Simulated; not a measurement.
A run on C that went wrong

The input below was meant for crystalline C, with PBE, plane waves and PAW.

```yaml
crystal:
  lattice:
    - [1.22804797, -2.12706182, 0.0]
    - [1.22804797, 2.12706182, 0.0]
    - [0.0, 0.0, 7.17326776]
  atoms:
    - { symbol: C, position: [0.08337946, 0.91662054, 0.7531376] }
    - { symbol: C, position: [0.58337946, 0.41662054, 0.2468624] }
    - { symbol: C, position: [0.91662054, 0.08337946, 0.2468624] }
    - { symbol: C, position: [0.41662054, 0.58337946, 0.7531376] }
basis:
  ecutwfc: 110
kpoints:
  mp_grid: { grid: [18, 18, 6] }
hamiltonian:
  xc: pbe
scf:
  occupations: { method: gaussian, width: 0.1 }
  max_iter: 73
output:
  forces: true
  stress: true
  eigenvalues: true
```

Command:

```bash
dft run input.yaml --threads 1 --pin off --max-ram 2560MiB --backend cpu --events-out ev --progress --plain --runs-dir out
```

From the log (HF is the Harris–Foulkes energy, dr2 the density residual in eV):

```text
Warning: basis.ecutwfc = 110 eV is below the records' recommended 420 eV, and the density's cutoff is lower with it unless basis.ecutrho_ratio is high enough to keep the records' density cutoff: compare with a run at a higher cutoff
Pseudopotential: C, paw, valence charge 4, recommended cutoff 420 eV (normal)
Crystal: 4 atoms, lattice volume = 37.475 Å³
Basis set: ecut = 110 eV, 97 PW (Γ), exchange–correlation on 18×18×50 points (8 copies of the dense FFT grid, shifted against one another)
Bands: 12, of which v1, the nominal top of the filled ones, is band 8 counted from 1 (7 counted from 0)
Symmetry: 8 space group operations
Space group: Cmme (ITA 67), of the structure as read, at distance tolerance 3.3e-5 Å
k-points: 364 of 1944
Initial density: superposition of atomic densities, corrected by the library's trained network
SCF iter   1: HF=-975.436012 eV  Δρ=1.61e-1  dr2=5.10e0
SCF iter   2: HF=-974.139554 eV  Δρ=9.26e-2  dr2=1.74e0
SCF iter   3: HF=-973.340670 eV  Δρ=2.58e-3  dr2=3.59e-3
SCF iter   4: HF=-973.346141 eV  Δρ=7.71e-4  dr2=7.13e-4
   ...
SCF iter   8: HF=-973.341996 eV  Δρ=3.33e-5  dr2=3.84e-7
SCF iter   9: HF=-973.341996 eV  Δρ=1.88e-5  dr2=1.36e-7
SCF iter  10: F=-973.341996 eV  HF=-973.341996 eV  Δρ=5.79e-6  dr2=1.13e-8
SCF 1 converged in 10 iterations: F = -973.341996 eV  dr2 = 1.13e-8
SCF converged after 10 iterations
Free energy (F): -973.341996 eV
E sigma→0 (E₀):  -973.341858 eV
Entropy (-TS):   -0.000276 eV (-0.069 meV/atom)
Fermi energy:    8.207278 eV
--- Forces (eV/Å), atoms counted from 1 ---
  atom   1  C      0.00000000     0.02235364    -0.04177055
  atom   2  C      0.00000000     0.02235364     0.04177055
  atom   3  C     -0.00000000    -0.02235364     0.04177055
  atom   4  C     -0.00000000    -0.02235364    -0.04177055
--- Stress (GPa, compression-positive) ---
       26.842058      -0.000000       0.000000
       -0.000000      25.987155      -0.000000
        0.000000      -0.000000      -1.206597
  P = ⅓ Tr σ = 17.2075 GPa (172.075 kbar)
```

**Question.** What is the cause?
A. Spin-orbit coupling without non-collinear spin
B. A cutoff far under the potentials' need
C. Too few SCF iterations allowed
D. Two atoms' positions swapped
E. An unconverged density accepted at the iteration limit

**Answer.** B. The plane waves can't represent the pseudo-wavefunctions. The cure is the recommended cutoff.

Fix (which also takes the iteration limit of the reference run):

```diff
 basis:
-  ecutwfc: 110
+  ecutwfc: 420
 scf:
-  max_iter: 73
```

Result of the mended run: a largest force of 0.026 eV/Å, a gap on the mesh of 0.02 eV. The faulty run's energy lay 7.60 eV per atom higher.

The mended run took 9.6 s on 1 thread of Intel(R) Xeon(R) Platinum 8259CL CPU @ 2.50GHz (Skylake/Cascade Lake) (shared host), peak memory 0.46 GiB.

This form isn't the element's structure at ambient conditions.